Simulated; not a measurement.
BaPbO₃ (Imma) from a database of computed structures, relaxed with r2SCAN. The symmetry is Imma (No. 74, orthorhombic); a = 6.046 Å, b = 8.536 Å, c = 6.118 Å in the conventional setting, 15.79 Å³ an atom. Around Ba lie 7 O at 2.69–3.05 Å; around Pb lie 6 O at 2.17 Å; around O lie 2 Pb at 2.17 Å and 2 Ba at 2.81 Å; around O lie 2 Pb at 2.17 Å and 3 Ba at 2.69–3.05 Å.

```cif
data_structure
_symmetry_space_group_name_H-M 'Imma'
_symmetry_Int_Tables_number 74
_cell_length_a 6.0461
_cell_length_b 8.5358
_cell_length_c 6.1179
_cell_angle_alpha 90.000
_cell_angle_beta 90.000
_cell_angle_gamma 90.000
_cell_volume 315.73
loop_
_atom_site_label
_atom_site_type_symbol
_atom_site_symmetry_multiplicity
_atom_site_Wyckoff_symbol
_atom_site_fract_x
_atom_site_fract_y
_atom_site_fract_z
_atom_site_occupancy
Ba1 Ba 4 e 0.50000 0.25000 0.49530 1
Pb1 Pb 4 b 0.00000 0.00000 0.50000 1
O1 O 8 g 0.75000 0.96394 0.75000 1
O2 O 4 e 0.00000 0.75000 0.43517 1
```

The questions ask for values computed with an electronic-structure code on this geometry. No magnetic order and no zero-point or thermal motion.

Task: What gap does PBE give, and where are the band edges?

Result: With PBE the gap is 0.22 eV and direct, at Γ.

Task: Estimate the gap with PBE+SOC on 6×6×6.

Result: The PBE+SOC gap is direct at Γ: 0.21 eV. The gap differs by -0.01 eV from PBE's.

Task: How does the gap change from PBE to r2SCAN (6×6×6)?

Result: With r2SCAN the gap is 0.29 eV and direct, at Γ. The gap differs by +0.07 eV from PBE's.

Task: How does the gap change from PBE to HSE06 (4×4×4)?

Result: The HSE06 gap is direct at Γ: 0.50 eV. The gap differs by +0.28 eV from PBE's.

Task: What does PBE0 give for the gap (4×4×4 mesh)?

Result: PBE0 gives a direct gap of 1.11 eV at Γ. The gap differs by +0.89 eV from PBE's.

Task: Roughly how does the cost of the PBE+SOC run (6×6×6) compare with r2SCAN's (6×6×6)?

Result: About 5 times as much (10 core-minutes against 120 core-seconds, on 4 threads of Intel(R) Xeon(R) Processor @ 2.50GHz (Skylake/Cascade Lake), on a shared host).

Task: Relaxed again with PBEsol, is the cell stable at the zone centre, and where do its optical modes lie?

Result: All optical modes at Γ are real, from 61 to 591 cm⁻¹ without the longitudinal term; this says nothing of other wave vectors. The long-range field leaves the highest mode where it is. The program warns that the force constants, and all that is formed from them, aren't settled on this k mesh.

Task: How do the levels compare, in gap and in cost?

Result: r2SCAN covers 23 % of the step from PBE to HSE06, while HSE06 needs about 15 times r2SCAN's cost (on a coarser mesh). Spin-orbit coupling moves the least or the direct gap by up to 0.01 eV, so it can be left out where a tenth of an eV counts. Among these functionals the gap stays direct.

Only the levels marked +SOC include spin-orbit coupling.

The meshes of the hybrids are coarse, so their gaps aren't converged to the digits shown.
